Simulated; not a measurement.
This script makes an equation of state with a fit of CdNi3N, space group Pm-3m with the program through its Python package.

The script, `eos_cdni3n.py`:
```python
import dft as az
import numpy as np
from scipy.optimize import curve_fit

vectors0 = np.array([
    [3.8483, 0.0, 0.0],
    [0.0, 3.8483, 0.0],
    [0.0, 0.0, 3.8483],
])
sites = [
    ("Cd", (0.0, 0.0, 0.0), 0.0),
    ("Ni", (0.0, 0.5, 0.5), 2.0),
    ("Ni", (0.5, 0.0, 0.5), 2.0),
    ("Ni", (0.5, 0.5, 0.0), 2.0),
    ("N", (0.5, 0.5, 0.5), 0.0),
]


def make_crystal(cell):
    crystal = az.Crystal(lattice=az.Lattice.of(cell))
    for symbol, position, moment in sites:
        crystal = crystal.atom(symbol, position, moment=moment or None)
    return crystal

def vinet(v, e0, v0, b0, b1):
    eta = (v / v0) ** (1 / 3)
    return e0 + 2 * b0 * v0 / (b1 - 1) ** 2 * (2 - (5 + 3 * b1 * (eta - 1) - 3 * eta) * np.exp(-1.5 * (b1 - 1) * (eta - 1)))

volumes, energies, pressures = [], [], []
for scale in np.linspace(0.88, 1.12, 7):
    cell = vectors0 * scale ** (1 / 3)
    model = make_crystal(cell).calculation()
    model = model.functional(az.Functional.LDA).basis(470)
    model = model.occupations(az.OccupationsMethod.FERMI_DIRAC, width=150 * az.meV)
    model = model.spin(az.SpinTreatment.COLLINEAR)
    model = model.hubbard("Ni", "d", u_eff=4.0)
    model = model.kpoints(6, 6, 6)
    model = model.stress()
    r = model.run(threads=1, backend="cpu").report
    volumes.append(abs(np.linalg.det(cell)) / len(sites))
    energies.append(r["free_energy_ev"] / len(sites))
    pressures.append(np.trace(r["stress_gpa"]) / 3)
    print(f"V = {volumes[-1]:8.4f} A^3/atom  F = {energies[-1]:.5f} eV/atom  P = {pressures[-1]:8.3f} GPa")

guess = (min(energies), volumes[int(np.argmin(energies))], 0.5, 4.5)
(e0, v0, b0, b1), _ = curve_fit(vinet, np.array(volumes), np.array(energies), p0=guess, maxfev=20000)
print(f"Vinet fit: V0 = {v0:.4f} A^3/atom, B0 = {160.21766 * b0:.1f} GPa, B1 = {b1:.2f}")
print("largest residual", round(1000 * float(np.abs(vinet(np.array(volumes), e0, v0, b0, b1) - energies).max()), 3), "meV/atom")
```

Its results, one of them left out:

| V (Å³/atom) | F less the lowest row shown (meV/atom) |
| --- | --- |
| 10.030 | 21.30 |
| 10.486 | 0.00 |
| 10.942 | 8.43 |
| 11.398 | ? |
| 11.854 | 89.34 |
| 12.310 | 152.53 |
| 12.766 | 226.22 |

What is the missing energy at 11.398 Å³ an atom?

A third-order Birch-Murnaghan fit, E = E0 + (9 V0 B0 / 16) [(t - 1)³ B' + (t - 1)² (6 - 4t)] with t = (V0/V)^(2/3), through the 6 rows shown gives V0 = 10.568 Å³, B0 = 230.5 GPa, B' = 4.91 and E0 = -0.47 meV. At V = 11.398 Å³, t = 0.95082, and the fit interpolates to 39.97 meV. The run gave 39.95 meV, a miss of 0.01 meV.

Notes:
- The SCF didn't keep the moments it started from (some shrank, vanished or turned); what is printed is the state reached.
- The mesh is modest for a metal, so energies can be off by several to tens of meV an atom and pressures by half a GPa or more; differences at equal mesh fare better.
- Pressure is positive in compression.
- At these settings the cell as given stands under about -14 GPa, so it isn't at this functional's equilibrium volume.
- The starting cell is as deposited in a crystallographic database; the results hold for this polymorph, which needn't be the stable one.
- The whole script took 11 min on 1 thread of Arm Neoverse V1 (shared host), peak memory 1 GiB.
